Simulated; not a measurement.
Relaxed structure of CO on the (100) surface of GaN, its top face closed with H, its bottom face closed with H, one molecule per 33.3 Å² (the molecule's atoms stand last):

```
CELL_PARAMETERS angstrom
6.39313 0.00000 0.00000
0.00000 5.20857 0.00000
0.00000 0.00000 28.53697
ATOMIC_POSITIONS crystal
Ga 0.50000 0.00081 0.33163
Ga 0.00000 0.00081 0.33163
N 0.50000 0.62419 0.33163
N 0.00000 0.62419 0.33163
Ga 0.75000 0.50081 0.36397
Ga 0.25000 0.50081 0.36397
N 0.75000 0.12419 0.36397
N 0.25000 0.12419 0.36397
Ga 0.75000 0.00081 0.42864
Ga 0.25000 0.00081 0.42864
N 0.75000 0.62419 0.42864
N 0.25000 0.62419 0.42864
Ga 0.00000 0.50011 0.46163
Ga 0.50000 0.50032 0.46159
N 0.00000 0.12352 0.46154
N 0.50000 0.12384 0.46141
Ga 0.00000 0.99673 0.52549
Ga 0.50000 0.99734 0.52529
N 0.00000 0.62290 0.52614
N 0.50000 0.62341 0.52606
Ga 0.25021 0.51035 0.56102
Ga 0.74979 0.51035 0.56102
N 0.24993 0.12981 0.55651
N 0.75007 0.12981 0.55651
H 0.50000 0.09706 0.27914
H 0.00000 0.09703 0.27914
H 0.50000 0.55710 0.29790
H 0.00000 0.55710 0.29790
H 0.25045 0.60122 0.61362
H 0.74955 0.60122 0.61362
H 0.25402 0.06042 0.59015
H 0.74598 0.06042 0.59015
C 0.50000 0.14028 0.66492
O 0.50000 0.19374 0.70346
```

Theory: DFT PBE+D3(BJ), scalar-relativistic, plane waves, PAW. Settings: cutoff 420 eV, Γ-centred mesh 3×3×1 on the computed 34-atom cell, Gaussian smearing of 0.05 eV; no spin polarisation. A dipole correction removes the field between periodic images along c.

The slab and the molecular layer are also computed alone at these places.

**Question.** How does the adsorption energy per molecule split into interaction and deformation?

**Answer.** E_ads = -0.201 eV: interaction of the rigid parts -0.201 eV, deformation of the slab +0.005 eV, deformation of the molecule with its lateral interactions -0.004 eV.

**Question.** How much charge moves across the plane at z = 18.24 Å, midway between slab and molecule?

**Answer.** No net charge (under 0.01 e); half the integral of |Δρ| is 0.05 e.

Wall-clock times, where recorded: PBE+D3(BJ) cell relaxation (4 atoms), 4.7 s on 8 threads; PBE+D3(BJ) single point (3 runs, 2 to 34 atoms), 1.8 to 36 s each on 4 threads; PBE+D3(BJ) relaxation (4 runs, 2 to 34 atoms), 19 s to 13 min each on 1 to 8 threads. They ran on Arm Neoverse V1 or Intel Xeon 6975P-C (Granite Rapids), where recorded. Launch command of the longest: `dft run input.yaml --threads 4 --pin off --max-ram 10240MiB --backend cpu --events-out ev --progress --plain --runs-dir out`. Each time covers all that its run computed. Some hosts were shared, so the times are rough. The program was a development build.
